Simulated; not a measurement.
# Hf2Au (I4/mmm): reference runs

Aim: a first look at Hf2Au with PBE, on the cell as given and on a disturbed one.

Program: an electronic-structure code. These are calculated values, not measurements. Logs are shortened: lines on timing, memory, paths and dates and some standing lists are left out, and cuts for length are marked.

### 1 The crystal as given

Symmetry: I4/mmm, No. 139, tetragonal system. Conventional cell: a = 3.231 Å, b = 3.231 Å, c = 11.606 Å, α = 90.00°, β = 90.00°, γ = 90.00°. Au (site symmetry 4/mmm) is surrounded by 8 Hf at 2.94 Å and 4 Au at 3.23 Å. Hf (site symmetry 4mm) has 4 Au at 2.94 Å and 8 Hf at 3.10 to 3.23 Å as nearest neighbours.

### 2 Single point, PBE

input.yaml

```yaml
crystal:
  lattice:
    - [-1.61545, 1.61545, 5.80285]
    - [1.61545, -1.61545, 5.80285]
    - [1.61545, 1.61545, -5.80285]
  atoms:
    - { symbol: Au, position: [0.0, 0.0, 0.0] }
    - { symbol: Hf, position: [0.66, 0.66, 0.0] }
    - { symbol: Hf, position: [0.34, 0.34, 0.0] }
hamiltonian:
  xc: pbe
  pseudopotentials: { kind: paw }
kpoints:
  mp_grid: { grid: [12, 12, 12] }
scf:
  occupations: { method: fermi_dirac, width: 0.05 }
output:
  forces: true
  stress: true
  eigenvalues: true
  write_density: true
  write_potential: true
  elf: true
  volumetric_format: npy
```

Potentials or basis: built-in PAW.

Launch:

```
dft run input.yaml --threads 2 --pin off --max-ram 5120MiB --backend cpu --events-out ev --progress --plain --runs-dir out
```

Output:

```text
Warning: RAYON_NUM_THREADS=2 ignored (pool sized by the plan → 2); use --threads N
basis.fft_grid_basis auto: the FFT boxes are laid along the combinations [[1, -1, 0], [0, 1, 0], [1, 0, 1]] of the cell's own vectors, 4.569, 6.236 and 3.231 Å long. The dense box has 32×45×24 points. Along the cell's own vectors, as sized, it would have 45×45×45, 2.64 times as many. Of the 16 symmetry operations that the crystal satisfies within crystal.symmetry.tolerance (time reversal apart; of a slab, those that keep its plane) the dense box along the cell's own vectors carries 16, and the one as laid loses 14 of those. basis.fft_grid_basis: typed keeps the cell's own vectors: state it where this run's energies or levels are differenced outside the engine with another run's, or held beside a run that keeps those vectors. Those combinations have planes normal to reciprocal vector 3, as the cell's own vectors have. Each planar average written beside output.write_density, output.write_potential has a row for each plane of the box: 24. The volumetric files lie along those combinations, not along the cell's own vectors: a cube or XSF file states them, and fields.json those of NumPy files.
Engine: dft, x86_64-unknown-linux-gnu
Pseudopotentials: kind: paw
Pseudopotential: Au, paw, valence charge 19, recommended cutoff 420 eV (normal), Au.paw
Pseudopotential: Hf, paw, valence charge 26, recommended cutoff 420 eV (normal), Hf.paw
Functional definition: PBE
  parameter kappa = 0.804
  parameter beta = 0.06672455060314922
  exchange = pbe_x(kappa = kappa, mu = beta*pi^2/3)
  correlation = pbe_c(beta = beta)
Crystal: 3 atoms, lattice volume = 60.574 Å³
Basis set: ecut = 420 eV, 1207 PW (Γ), FFT grids on a1−a2, a2, a1+a3, exchange–correlation on 64×90×48 points (8 copies of the dense FFT grid, shifted against one another)
Bands: 43, of which v1, the nominal top of the filled ones, is band 36 counted from 1 (35 counted from 0)
Symmetry: 16 space group operations
Space group: I4/mmm (ITA 139), of the structure as read, at distance tolerance 3.9e-5 Å
k-points: 163 of 1728
Non-local potential: Au, projectors of the file, l = 0: 3, l = 1: 2, l = 2: 2, l = 3: 1
Non-local potential: Hf, projectors of the file, l = 0: 3, l = 1: 2, l = 2: 2, l = 3: 3
PAW form: soft (Blöchl's): semilocal exchange-correlation on the pseudo side does not see the compensation charge
PAW one-centre angular grid: Au, 590 points (default); XC on 64 Gauss nodes
PAW one-centre angular grid: Hf, 590 points (default); XC on 64 Gauss nodes
Initial density: superposition of atomic densities (neutral atoms: chi_scale 0, normalization atom), corrected by the library's trained network
Initial wavefunctions: pseudopotential atomic-orbital guess
Functional: x = pbe(κ = 0.804, μ = 0.2195149727645171), c = pbe(β = 0.06672455060314922)
SCF iter   1: F=—  HF=-44593.341861 eV  |F-HF|=—  |Δ(HF+E_count)|=         —  Δρ=3.84e-3  dr2=6.23e-3  ethr=1.77e-3  ⟨swp⟩=5.6  Hψ=21946  notcnv=0  defer=45
preconditioner: auto → Kerker (q_TF=auto, 2.801 Å⁻¹)  [metal: Δε(μ)=0.005 eV  Ē_g=16.161 eV  σ=0.050 eV  W_gap=0.03  n_scr=24 (ndim 8)  ℏωp=36.6 eV  f_vac=0.000  D(μ)=1.25/eV (n_scr^D=2)]
SCF iter   2: F=—  HF=-44593.343409 eV  |F-HF|=—  |Δ(HF+E_count)|=   1.55e-3  Δρ=2.19e-3  dr2=1.97e-3  ethr=8.77e-6  ⟨swp⟩=2.0  Hψ=10017  notcnv=0  defer=62
SCF iter   3: F=—  HF=-44593.344132 eV  |F-HF|=—  |Δ(HF+E_count)|=   7.23e-4  Δρ=5.45e-4  dr2=2.60e-4  ethr=2.77e-6  ⟨swp⟩=2.9  Hψ=12147  notcnv=0  defer=62
SCF iter   4: F=—  HF=-44593.344124 eV  |F-HF|=—  |Δ(HF+E_count)|=   8.29e-6  Δρ=2.38e-4  dr2=4.04e-5  ethr=3.66e-7  ⟨swp⟩=2.0  Hψ=12386  notcnv=0  defer=64
SCF iter   5: F=—  HF=-44593.344108 eV  |F-HF|=—  |Δ(HF+E_count)|=   1.57e-5  Δρ=1.22e-4  dr2=1.00e-5  ethr=5.70e-8  ⟨swp⟩=2.0  Hψ=11602  notcnv=0  defer=64
SCF iter   6: F=—  HF=-44593.344107 eV  |F-HF|=—  |Δ(HF+E_count)|=   1.29e-6  Δρ=2.61e-5  dr2=8.03e-7  ethr=1.41e-8  ⟨swp⟩=2.1  Hψ=10638  notcnv=0  defer=63
SCF iter   7: F=-44593.344107 eV  HF=-44593.344107 eV  |F-HF|=6.70e-8  |Δ(HF+E_count)|=   9.70e-9  Δρ=7.58e-6  dr2=6.87e-8  ethr=1.41e-10  ⟨swp⟩=10.9  Hψ=52831  notcnv=0
SCF 1 converged in 7 iterations: F = -44593.344107 eV  dr2 = 6.87e-8
SCF converged after 7 iterations
Free energy (F): -44593.344107 eV
Harris-Foulkes:  -44593.344107 eV  (|F-HF|=6.70e-8)
Internal energy: -44593.333830 eV  (E = F + TS)
E sigma→0 (E₀):  -44593.338968 eV
Entropy (-TS):   -0.010277 eV (-3.426 meV/atom)
Fermi energy:    20.707350 eV
--- Per-component energies (eV) ---
  E_band       = -113.845281
  E_kinetic    = 1451.568964
  E_local      = -11714.913848  (includes V_loc(G=0)·N_el)
  E_nonlocal   = -2418.176047
  E_hartree    = 5445.645770
  E_xc         = -829.635675
  E_vxc        = -809.563320  (∫ρ·V_xc dr)
  E_paw        = -23560.042925  (= ΣΔE_a)
  E_vpaw       = 2485.953122  (= ΣTr[D̂ρ^β])
  E_aug_tail   = 0.001379  (compensation charges beyond the density's cutoff)
  E_ewald      = -12967.781448
  E_smearing   = -0.010277  (= −TS)
  E_closure    = 0.000000  (closes the sum)
  Σ components = -44593.344107   (vs F -44593.344107, Δ=0.00e0)
--- Forces (eV/Å), atoms counted from 1 ---
  atom   1  Au     0.00000000    -0.00000000     0.00000000
  atom   2  Hf    -0.00000000     0.00000000     0.49075044
  atom   3  Hf     0.00000000     0.00000000    -0.49075044
  max |Σ_I F_I| component: 1.67e-16 eV/Å
--- Stress (GPa, compression-positive) ---
        3.239882       0.000000      -0.000000
        0.000000       3.239882      -0.000000
        0.000000       0.000000       3.164290
  P = ⅓ Tr σ = 3.2147 GPa (32.147 kbar)
--- Band table (eV; the first three rows and the last of 163) ---
  k-point 0: bands = ["-85.6826", "-41.3155", "-41.2617", "-37.0908", "-37.0908", "-37.0603", "-10.2131", "-9.8756", "-9.8756", "-9.7584", "-9.6802", "-9.6802", "8.7305", "8.7401", "8.7401", "8.7419", "8.7474", "8.7507", "8.7561", "8.7561", "8.7689", "8.7735", "8.7735", "8.7882", "8.7882", "8.7921", "12.0970", "14.5884", "14.7781", "15.9890", "15.9890", "16.4396", "16.8931", "18.9693", "19.3620", "21.6434", "22.9822", "22.9822", "23.2894", "23.6628", "23.8693", "23.8693", "24.7573"]
  k-point 1: bands = ["-85.6825", "-41.3117", "-41.2613", "-37.0926", "-37.0925", "-37.0601", "-10.2032", "-9.9143", "-9.9009", "-9.7335", "-9.7126", "-9.6979", "8.7332", "8.7373", "8.7408", "8.7424", "8.7502", "8.7516", "8.7555", "8.7559", "8.7712", "8.7723", "8.7732", "8.7855", "8.7855", "8.7906", "12.3798", "14.6921", "14.9073", "15.8214", "15.8965", "16.3237", "17.3012", "19.1690", "19.2053", "21.6802", "22.1972", "22.8716", "22.9461", "23.8935", "23.9020", "24.1341", "25.5676"]
  k-point 2: bands = ["-85.6823", "-41.3012", "-41.2602", "-37.0974", "-37.0972", "-37.0596", "-10.1812", "-9.9751", "-9.9695", "-9.7931", "-9.7461", "-9.7098", "8.7360", "8.7401", "8.7423", "8.7437", "8.7491", "8.7527", "8.7551", "8.7575", "8.7716", "8.7728", "8.7755", "8.7790", "8.7795", "8.7866", "13.1698", "14.9999", "15.2349", "15.5542", "15.6806", "15.9963", "18.1898", "18.9269", "19.6206", "21.7003", "21.7191", "22.5374", "22.7400", "23.1460", "24.0200", "24.2242", "26.4775"]
  k-point 162: bands = ["-85.6826", "-41.3151", "-41.2621", "-37.0908", "-37.0908", "-37.0602", "-10.1604", "-9.8765", "-9.8765", "-9.8158", "-9.6792", "-9.6792", "8.7248", "8.7406", "8.7406", "8.7442", "8.7453", "8.7560", "8.7579", "8.7579", "8.7702", "8.7702", "8.7754", "8.7885", "8.7892", "8.7892", "12.9751", "14.5364", "14.6191", "14.8749", "15.9900", "15.9900", "16.4453", "19.4693", "20.1979", "21.0283", "22.0891", "22.0891", "23.8851", "24.5434", "25.2776", "26.1016", "26.1016"]
```

Wall time 17 s (2 threads of Intel Xeon at 2.70GHz, shared host); peak memory 0.61 GiB.

What came out:

```yaml
Free_energy: -44593.3441 eV
Pressure: 3.2 GPa
Largest_force: 0.491 eV/Å
Band_gap_on_the_k_mesh: none (metal or under the smearing width)
```

Forces on the atoms (eV/Å):
```
Au   0.000  0.000  0.000
Hf   0.000  0.000  0.491
Hf   0.000  0.000 -0.491
```

Levels at points of the mesh, in eV from the Fermi level:
```csv
k point,band 33,band 34,band 35,band 36,band 37,band 38
"(0.00, 0.00, 0.00)",-3.81,-1.74,-1.35,0.94,2.27,2.27
"(0.00, 0.00, -0.50)",-2.11,-2.01,-1.07,-0.64,1.12,2.12
"(0.00, -0.50, 0.00)",-2.62,-1.61,-0.82,0.03,0.65,1.06
"(-0.50, -0.50, -0.50)",-4.26,-1.24,-0.51,0.32,1.38,1.38
```

### 3 Single point, PBE (atoms moved at random, drawn with an rms of 0.05 Å)

input.yaml

```yaml
crystal:
  lattice:
    - [-1.61545, 1.61545, 5.80285]
    - [1.61545, -1.61545, 5.80285]
    - [1.61545, 1.61545, -5.80285]
  atoms:
    - { symbol: Au, position: [0.008637, -0.007041, -0.00208] }
    - { symbol: Hf, position: [0.655751, 0.658076, -0.000877] }
    - { symbol: Hf, position: [0.345007, 0.357182, 0.026158] }
hamiltonian:
  xc: pbe
  pseudopotentials: { kind: paw }
kpoints:
  mp_grid: { grid: [12, 12, 12] }
scf:
  occupations: { method: fermi_dirac, width: 0.05 }
output:
  forces: true
  stress: true
  eigenvalues: true
```

Potentials or basis: built-in PAW.

Launch:

```
dft run input.yaml --threads 2 --pin off --max-ram 5120MiB --backend cpu --events-out ev --progress --plain --runs-dir out
```

It took 1.9 min on 2 threads of Intel Xeon at 2.70GHz, shared host; peak memory 1.7 GiB.

Results (log left out):

```yaml
Free_energy: -44593.3175 eV
Pressure: 3.5 GPa
Largest_force: 0.690 eV/Å
Band_gap_on_the_k_mesh: none (metal or under the smearing width)
```

Forces in eV/Å, atoms in the order of the input:
```
Au   0.219 -0.059 -0.165
Hf   0.196  0.184  0.635
Hf  -0.415 -0.125 -0.471
```

Stress tensor (GPa, compression positive):
```
 3.46  0.01 -0.69
 0.01  3.49 -0.20
-0.69 -0.20  3.42
```

Levels at points of the mesh, in eV from the Fermi level:
```tsv
k point	band 34	band 35	band 36	band 37	band 38	band 39
(0.00, 0.00, 0.00)	-1.72	-1.35	0.90	2.26	2.30	2.58
(0.00, 0.00, -0.50)	-2.03	-1.08	-0.64	1.11	2.11	4.38
(0.00, -0.50, 0.00)	-1.61	-0.71	0.03	0.71	0.94	1.31
(0.00, -0.50, -0.50)	-1.62	-0.85	0.03	0.60	1.09	1.33
(-0.50, 0.00, 0.00)	-1.61	-0.75	0.02	0.65	0.98	1.33
(-0.50, 0.00, -0.50)	-1.62	-0.89	0.01	0.59	1.17	1.30
(-0.50, -0.50, 0.00)	-2.03	-1.07	-0.64	1.11	2.13	4.36
(-0.50, -0.50, -0.50)	-1.23	-0.51	0.30	1.38	1.41	3.14
```
